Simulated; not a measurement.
## NbB2: the effect of functional

NbB2:

```
CELL_PARAMETERS angstrom
3.14653 0.00000 0.00000
-1.57326 2.72497 0.00000
0.00000 0.00000 3.37084
ATOMIC_POSITIONS crystal
Nb 0.00000 0.00000 0.00000
B 0.66667 0.33333 0.50000
B 0.33333 0.66667 0.50000
```

The cell isn't the ideal one: volume scaled by 1.06.

Alike in all runs:

* Program: an electronic-structure code
* Task: single point
* Potentials or basis: all-electron LAPW, scalar-relativistic
* Basis error allowed: 0.002 eV/atom
* k mesh: 10 × 10 × 8
* Occupations: fermi-dirac, width 0.05 eV
* Spin: no spin polarisation

| functional | cutoff | pressure (GPa) |
| --- | --- | --- |
| LDA | 263 eV (chosen from the basis error) | -20.3 |
| PBEsol | 260 eV (chosen from the basis error) | ? |
| r2SCAN | 260 eV (chosen from the basis error) | -11.7 |

Question: What does the run with functional PBEsol give?

Answer: Pressure -15.3 GPa.

The runs don't all hold the same shells in valence.

Timing: 3 timed runs behind this (inputs of 3 atoms) needed 5 to 7 s of wall time each, on 2 threads of Arm Neoverse V1 or Arm Neoverse V2. The hosts were shared, and the program was a development build.
